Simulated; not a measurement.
## NbC: stiffness from a series of strains

```yaml
crystal:
  lattice:
    - [0.00000, 2.20000, 2.20000]
    - [2.20000, 0.00000, 2.20000]
    - [2.20000, 2.20000, 0.00000]
  atoms:
    - { symbol: Nb, position: [0.00000, 0.00000, 0.00000] }
    - { symbol: C, position: [0.50000, 0.50000, 0.50000] }
```

Atoms are numbered in the order listed.

The geometry is COD entry 1011323, unchecked; take it as a test cell. It is an old determination, and later ones may differ.

Spin polarisation is left out, and whether a magnetic state lies lower isn't shown here.

Level of theory: DFT, PBEsol, all-electron LAPW, scalar-relativistic.

Numerical set-up: a Γ-centred 14×14×14 k mesh, Fermi–Dirac smearing of 0.05 eV, basis error target 1 meV/atom, no spin polarisation.

The strain is applied along the Cartesian axes of the cell as listed (γ is the engineering shear, twice εxy = εyz = εzx). Fractional coordinates are held (clamped ions).

σ is the change of stress from the unstrained cell, whose pressure is 11.58 GPa (positive in compression); in σ tension is positive, so slopes are stress–strain coefficients at that pressure. In a metal the k mesh adds noise.

Only quantities that a quadratic follows smoothly over the whole series are listed; rougher ones are left out.

| γ | σxy (GPa) |
| --- | --- |
| -0.0200 | -3.65 |
| 0.0000 | 0.00 |
| 0.0100 | 1.79 |
| 0.0200 | 3.66 |

(1) Fit the series and read off the stiffness at zero strain.

(2) One run, at γ = -0.0100, is withheld. Predict its row.

Answers

(1) Least-squares fits y = p0 + p1 x + p2 x² to the rows give σxy (GPa): p1 = 182, p2 = 48. So C44 (clamped ions) = 182 GPa.

(2) The fits give -1.84; the run gave -1.81.

Run times: 5 timed runs behind this (inputs of 2 atoms) needed 12 to 73 s of wall time each (median 66 s), on one thread of AMD EPYC 9R45 (Zen 5) or Arm Neoverse V2. Launch command: `dft run input.yaml --threads 1 --pin off --max-ram 3072MiB --backend cpu --events-out ev --progress --plain --runs-dir out`. The hosts were shared with other jobs. The program was a development build.
